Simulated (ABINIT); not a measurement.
SiO2:

```xyz
9
Lattice="4.9150 0.0000 0.0000 -2.4575 4.2565 0.0000 0.0000 0.0000 5.4313" Properties=species:S:1:pos:R:3 pbc="T T T"
Si    2.3047    0.0000    1.8104
Si   -1.1523    1.9959    3.6209
Si    1.3051    2.2606    0.0000
O     2.7648    2.4969    4.7892
O     3.2374    0.6137    2.9788
O     1.3702    1.1459    1.1683
O    -1.0873    3.1105    2.4525
O     0.7800    3.6428    0.6421
O     0.3073    1.7596    4.2630
```

The cell comes from a database or a generator and needn't be the stable form of this composition.

Program: ABINIT 10.8.3 (patched build). Alike in all runs: potentials or basis JTH PAW PBE v2.0; no spin polarisation; cell as given; smearing fermi-dirac 0.05 eV. Hardware: 1 thread of Arm Neoverse V2 (shared host).

Problem. Order these runs on this cell by their wall time, lowest first.
A. task band structure; level r2SCAN; k mesh 4 × 4 × 3; cutoff (eV) 762; fine-grid cutoff 1360.57 eV
B. task band structure; level PBEsol; k mesh 6 × 6 × 5; cutoff (eV) 626; fine-grid cutoff 1224.51 eV
C. task single point; level PBE; k mesh 6 × 6 × 5; cutoff (eV) 626; fine-grid cutoff 1224.51 eV

Solution. C (180 s), B (600 s), A (2300 s).

Not every run made on this cell is shown here.
